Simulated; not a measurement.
Single points with r2SCAN, PAW, spin-restricted, at the geometries given.

**Question.** Rank them by the largest positive Bader charge, smallest first.
A.
SrGaGeH (500 eV, 7×7×5 mesh on the cell that ran, as a rule the primitive one, methfessel-paxton 0.0181 eV)
```cif
data_structure
_symmetry_space_group_name_H-M 'P3m1'
_symmetry_Int_Tables_number 156
_cell_length_a 4.2766
_cell_length_b 4.2766
_cell_length_c 5.0332
_cell_angle_alpha 90.000
_cell_angle_beta 90.000
_cell_angle_gamma 120.000
_cell_volume 79.72
loop_
_atom_site_label
_atom_site_type_symbol
_atom_site_symmetry_multiplicity
_atom_site_Wyckoff_symbol
_atom_site_fract_x
_atom_site_fract_y
_atom_site_fract_z
_atom_site_occupancy
Sr1 Sr 1 a 0.00000 0.00000 0.00000 1
H1 H 1 c 0.66667 0.33333 0.90560 1
Ge1 Ge 1 b 0.33333 0.66667 0.44020 1
Ga1 Ga 1 c 0.66667 0.33333 0.55850 1
```
B.
K2PdCl6 (500 eV, 5×5×5 mesh on the cell that ran, as a rule the primitive one, fermi-dirac 0.1 eV)
```
Cl K Pd
1.0
     0.00000    4.84440    4.84440
     4.84440    0.00000    4.84440
     4.84440    4.84440    0.00000
Cl K Pd
6 2 1
Direct
  0.76037 0.23963 0.23963
  0.23963 0.76037 0.23963
  0.23963 0.76037 0.76037
  0.76037 0.23963 0.76037
  0.23963 0.23963 0.76037
  0.76037 0.76037 0.23963
  0.25000 0.25000 0.25000
  0.75000 0.75000 0.75000
  0.00000 0.00000 0.00000
```
C.
GeMo3 (500 eV, 5×5×5 mesh on the cell that ran, as a rule the primitive one, methfessel-paxton 0.0559 eV)
Space group Pm-3n (No. 223). a = 5.011 Å, b = 5.011 Å, c = 5.011 Å, α = 90.00°, β = 90.00°, γ = 90.00°
```
atom  site  symmetry       x       y       z
  Mo    6c     -4m.2  0.2500  0.0000  0.5000
  Ge    2a      m-3.  0.0000  0.0000  0.0000
```

**Answer.** C (+0.21 e), B (+1.04 e), A (+1.44 e).

Origins: SrGaGeH, a database entry at a rescaled volume; GeMo3, a known structure type with other elements, at an estimated volume; K2PdCl6, a database entry at a rescaled volume. Caveats for one or more cells: an odd or shifted mesh can miss the band edges, so this level's true gap may be smaller.

Run times: 3 timed runs behind this (inputs of 4 to 9 atoms) needed 60 to 69 s of wall time each, on one thread (processor not recorded). The program was a development build.
